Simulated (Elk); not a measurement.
Runs of Elk 11.2.3 (patched build) on MgS (Niningerite). Symmetry: Fm-3m, No. 225, cubic system. The conventional cell has a = 5.203 Å, b = 5.203 Å, c = 5.203 Å, α = 90.00°, β = 90.00°, γ = 90.00°. Around S (site symmetry m-3m) lie 6 Mg at 2.60 Å. Mg (site symmetry m-3m) is surrounded by 6 S at 2.60 Å. 

```csv
level,epspot,tforce,mixtype,beta0,metagga,gap on the mesh (eV)
PBEsol,1e-06,yes,-,-,-,2.84
TB-mBJ,-,-,1,0.15,yes,4.13
PBE,1e-06,yes,-,-,-,(a)
LDA,1e-06,yes,-,-,-,2.69
```

Alike in all rows: task band structure; potentials or basis APW+lo; no spin polarisation; cell as given; k mesh 9 × 9 × 9; smearing fermi-dirac 0.05 eV; rgkmax 8.

Problem. Fill in the values left out.

Solution. (a) 2.92.

Caveats: the mesh misses the band edges, which the band path finds closer together; this is a model potential without an energy functional, so only levels have meaning (some runs).

Timing: 4 timed runs behind this (inputs of 2 atoms) took 9.7 to 41 s of wall time each, on 2 threads of Arm Neoverse V2. Of these: LDA band structure, 9.7 s; TB-mBJ band structure, 41 s. This isn't a like-for-like benchmark. The hosts were shared with other jobs, which can slow a run.
